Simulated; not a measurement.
LiPd (P-6m2), stationary points along a deformation path

Theory: DFT PBEsol, scalar-relativistic, plane waves, PAW. Cutoff 420 eV, Γ-centred 21×21×14 k-points, Gaussian smearing of 0.15 eV. No spin polarisation. Energies are free energies at this smearing, counted from the undisturbed cell; pressure is positive in compression.

The starting cell (as given, not relaxed at this level; it stands at -1.9 GPa, and it needn't be the usual structure):

```
CELL_PARAMETERS angstrom
2.76700 0.00000 0.00000
-1.38350 2.39629 0.00000
0.00000 0.00000 4.14900
ATOMIC_POSITIONS crystal
Li 0.66667 0.33333 0.00000
Pd 0.00000 0.00000 0.50000
```

At fixed volume and fractional coordinates, lengths along (0.000, 0.000, 1.000) are scaled against those across it; ρ is that ratio over its starting value. V = 13.755 Å³/atom. Δσ is the stress along the axis less the mean stress across it (compression positive).

```
    ρ  ΔE (meV/atom)  Δσ (GPa) space group
0.850           88.1     15.40        P-6m2
0.920           29.0     10.14        P-6m2
0.960            9.1      6.13        P-6m2
1.000            0.0      1.53        P-6m2
1.100           26.5    -11.81        P-6m2
1.200          121.8    -27.01        P-6m2
```

Problem. How does the stress give the slope of the energy, and where is the energy stationary?

Solution. Along the path d ln(length) is 2/3 d ln ρ on the axis and −1/3 d ln ρ across it, so dE/d ln ρ = −(2/3) V Δσ: the energy falls with ρ where Δσ is positive. Δσ vanishes or changes sign between ρ = 1.000 and 1.100, a minimum (near 1.01 by linear interpolation). Pairs of stationary points between two samples would go unseen, and could change a minimum read from distant neighbours into a maximum.

Problem. Integrate that slope from ρ = 1 to 1.200 by the trapezoid rule.

Solution. With V/N in Å³ and 1 eV/Å³ = 160.2 GPa the slopes at ρ = 1.000, 1.100, 1.200 are -87, 676, 1546 meV/atom per unit of ln ρ. The steps add 28.0 + 96.7 = 124.7 meV/atom, against 121.8 from the energies; the trapezoid rule misses the curvature of the slope within each step.

In a metal these slopes depend on the k mesh and the smearing.

Time and hardware: 6 of the runs behind this (PBEsol single point; inputs of 2 atoms) took 12 to 15 s of wall time each (median 13 s), on one thread (processor not recorded). The program was a development build.
